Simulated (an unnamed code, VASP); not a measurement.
**One calculation of Ti2C, two programs**

```xyz
3
Lattice="1.5509 0.8954 4.8457 -1.5509 0.8954 4.8457 0.0000 -1.7908 4.8457" Properties=species:S:1:pos:R:3 pbc="T T T"
Ti    0.0000    0.0000   10.9682
Ti    0.0000    0.0000    3.5688
C     0.0000    0.0000    7.2685
```

Change from the starting cell: volume scaled by 1.02.

Alike in both runs: task single point; functional PBE; k mesh 10 × 10 × 10; occupations fermi-dirac, width 0.05 eV; no spin polarisation.

|  | VASP | unnamed code |
| --- | --- | --- |
| version | VASP 6.6.1 | unnamed code |
| potentials or method | VASP PAW PBE potentials, release 64 (Ti_sv, C) | unnamed-code PAW |
| plane-wave cutoff (eV) | 520 | 420 |
| valence electrons in the cell | 28 | 28 |

VASP gave:

* gap on the k mesh at the Fermi level (eV): none
* pressure (GPa): -2.8
* largest component of the traceless stress (GPa): 0.30
* rms of the force components (eV/Å): 0.077

Task: What did the unnamed code give for the same quantities?

Result: gap on the k mesh at the Fermi level (eV): none; pressure (GPa): -2.9; largest component of the traceless stress (GPa): 0.33; rms of the force components (eV/Å): 0.090.

Atom by atom the forces differ by 0.013 eV/Å (rms over components). A gap of «none» marks a metal or a gap that the smearing closes. With one functional, cell and mesh, what is left measures potentials, basis and numerics.

Cost of the runs:

|  | VASP | unnamed code |
| --- | --- | --- |
| wall time | not given | 1.9 s |
| run on | 1 core | 2 threads |
| processor | Intel Xeon Platinum 8375C (Ice Lake) | Arm Neoverse V2 |
| launch command | `mpirun -np 1 vasp_std > vasp.out` | `dft run input.yaml --threads 2 --pin off --max-ram 5120MiB --backend cpu --events-out ev --progress --plain --runs-dir out` |

Each run was timed once on a host shared with other jobs, which can slow it. A run may also have computed things that aren't shown. The unnamed code was a development build.
